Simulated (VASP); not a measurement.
# Y2SiO5: electric field gradients with PBE

Crystal: Y2SiO5.

```
Y Si O
1.0
     9.03693    0.00000    0.00000
     0.00000    6.85487    0.00000
    -1.83393    0.00000    6.41876
Y Si O
8 4 20
Direct
  0.87560 0.36144 0.06015
  0.12440 0.63856 0.93985
  0.12440 0.86144 0.43985
  0.87560 0.13856 0.56015
  0.47367 0.87457 0.26713
  0.52633 0.37457 0.23287
  0.47367 0.62543 0.76713
  0.52633 0.12543 0.73287
  0.79984 0.58875 0.52692
  0.20016 0.08875 0.97308
  0.20016 0.41125 0.47308
  0.79984 0.91125 0.02692
  0.61376 0.11859 0.43918
  0.61557 0.86482 0.99285
  0.79164 0.42897 0.33912
  0.10461 0.28265 0.98067
  0.38624 0.88141 0.56082
  0.12435 0.95073 0.77370
  0.38624 0.61859 0.06082
  0.20836 0.57103 0.66088
  0.89539 0.78265 0.51933
  0.89539 0.71735 0.01933
  0.87565 0.45073 0.72630
  0.79164 0.07103 0.83912
  0.61376 0.38141 0.93918
  0.87565 0.04927 0.22630
  0.20836 0.92897 0.16088
  0.61557 0.63518 0.49285
  0.38443 0.36482 0.50715
  0.10461 0.21735 0.48067
  0.38443 0.13518 0.00715
  0.12435 0.54927 0.27370
```

The cell comes from a database or a generator and needn't be the stable form of this composition.

| Quantity | Value |
| --- | --- |
| Program | VASP 6.6.1 |
| Task | electric field gradients |
| Functional | PBE |
| Potentials or basis | VASP PAW PBE potentials, release 64 (Y_sv, Si, O) |
| Cutoff | 520 eV |
| k mesh | 3 × 3 × 3 |
| Occupations | fermi-dirac, width 0.02 eV |
| Spin | no spin polarisation |
| Dipole correction | no |
| Further INCAR settings | LREAL = Auto; ALGO = Fast; EDIFF = 1e-08; NBANDS = 134 |

The pressure is 4.8 GPa. The largest force is 0.501 eV/Å and the band gap on the k mesh is 4.87 eV, indirect (least direct gap 5.00 eV).

Forces on the atoms (eV/Å):
```
Y   -0.051 -0.041  0.014
Y    0.051  0.041 -0.014
Y    0.051 -0.041 -0.014
Y   -0.051  0.041  0.014
Y   -0.039  0.008  0.021
Y    0.039  0.008 -0.021
Y   -0.039 -0.008  0.021
Y    0.039 -0.008 -0.021
Si  -0.058  0.043 -0.011
Si   0.058  0.043  0.011
Si   0.058 -0.043  0.011
Si  -0.058 -0.043 -0.011
O    0.007 -0.006  0.014
O   -0.440 -0.105 -0.040
O    0.087 -0.278 -0.350
O   -0.271  0.421  0.013
O   -0.007  0.006 -0.014
O   -0.087 -0.275 -0.409
O   -0.007 -0.006 -0.014
O   -0.087  0.278  0.350
O    0.271  0.421 -0.013
O    0.271 -0.421 -0.013
O    0.087 -0.275  0.409
O    0.087  0.278 -0.350
O    0.007  0.006  0.014
O    0.087  0.275  0.409
O   -0.087 -0.278  0.350
O   -0.440  0.105 -0.040
O    0.440 -0.105  0.040
O   -0.271 -0.421  0.013
O    0.440  0.105  0.040
O   -0.087  0.275 -0.409
```

Stress tensor (GPa, compression positive):
```
4.63 0.00 0.08
0.00 5.11 0.00
0.08 0.00 4.60
```

Levels at points of the mesh, in eV from the valence-band top:
| k point | band 110 | band 111 | band 112 | band 113 | band 114 | band 115 |
| --- | --- | --- | --- | --- | --- | --- |
| (0.00, 0.00, 0.00) | -0.21 | -0.17 | -0.14 | 4.87 | 5.14 | 5.29 |

Electric field gradients, principal values (V/Å²):
| atom | Vxx | Vyy | Vzz |
| --- | --- | --- | --- |
| 1 Y | 25.149 | 58.105 | -83.253 |
| 2 Y | 25.149 | 58.105 | -83.253 |
| 3 Y | 25.149 | 58.105 | -83.253 |
| 4 Y | 25.149 | 58.105 | -83.253 |
| 5 Y | 37.088 | 66.273 | -103.361 |
| 6 Y | 37.088 | 66.273 | -103.361 |
| 7 Y | 37.088 | 66.273 | -103.361 |
| 8 Y | 37.088 | 66.273 | -103.361 |
| 9 Si | -1.602 | -27.723 | 29.325 |
| 10 Si | -1.602 | -27.723 | 29.325 |
| 11 Si | -1.602 | -27.723 | 29.325 |
| 12 Si | -1.602 | -27.723 | 29.325 |
| 13 O | 0.258 | 9.513 | -9.771 |
| 14 O | -5.949 | -28.450 | 34.399 |
| 15 O | -14.419 | -20.261 | 34.680 |
| 16 O | -10.053 | -36.719 | 46.772 |
| 17 O | 0.258 | 9.513 | -9.771 |
| 18 O | -6.666 | -29.795 | 36.461 |
| 19 O | 0.258 | 9.513 | -9.771 |
| 20 O | -14.419 | -20.261 | 34.680 |
| 21 O | -10.053 | -36.719 | 46.772 |
| 22 O | -10.053 | -36.719 | 46.772 |
| 23 O | -6.666 | -29.795 | 36.461 |
| 24 O | -14.419 | -20.261 | 34.680 |
| 25 O | 0.258 | 9.513 | -9.771 |
| 26 O | -6.666 | -29.795 | 36.461 |
| 27 O | -14.419 | -20.261 | 34.680 |
| 28 O | -5.949 | -28.450 | 34.399 |
| 29 O | -5.949 | -28.450 | 34.399 |
| 30 O | -10.053 | -36.719 | 46.772 |
| 31 O | -5.949 | -28.450 | 34.399 |
| 32 O | -6.666 | -29.795 | 36.461 |

Run time: 34 min on 1 thread of Intel(R) Xeon(R) 6975P-C (Granite Rapids), on a shared host, peak memory 0.66 GiB.

Caveat: an odd mesh through Γ misses points on the zone boundary, where band edges often lie.
